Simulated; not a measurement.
A crystal relaxed with r2SCAN+rVV10 has space group P6_3mc (No. 186) and a = 3.661 Å, c = 11.940 Å.

```tsv
atom	site	x	y	z
Xx	2b	0.3333	0.6667	0.6250
S	2b	0.6667	0.3333	0.7476
S	2a	0.0000	0.0000	0.0024
```

With r2SCAN the valence top lies at K–Γ (0.67 of the way from K) and the conduction bottom at M, 1.59 eV higher; the smallest vertical gap, at M, is 1.88 eV. With HSE06 the valence top lies at K–Γ (0.67 of the way from K) and the conduction bottom at M, 2.15 eV higher; the smallest vertical gap, at M, is 2.39 eV. Meshes: r2SCAN 12×12×2, HSE06 6×6×2.

**Question.** Which element is Xx?
A. Sn
B. Ti
C. C
D. Zr

**Answer.** A. Xx is Sn: SnS2 (P6_3mc) from a database structure. Sn is surrounded by 6 S at 2.57 Å; S is surrounded by 3 Sn at 2.57 Å.

Spin-unpolarised throughout; all numbers are computed.

Spin-orbit coupling is left out, which matters wherever the heavy atoms make up the band edges.

Where an edge lies off the special points, it is a point of the mesh or the k point where a search put PBE's edge or least direct gap, reused for the other functionals, whose own edges may lie a little apart.

The meshes of the hybrids are coarse, so their gaps aren't converged to the digits shown.

Run times: 7 timed runs behind this (inputs of 6 atoms) took 8.8 s to 3.5 min of wall time each (median 53 s), on 4 threads of Arm Neoverse N1. Of these: PBE band structure, 17 s; r2SCAN single point, 18 s; r2SCAN+rVV10 relaxation, 95 s; HSE06 single point, 3.5 min. Each time covers all that its run computed. The hosts were shared with other jobs. The program was a development build.
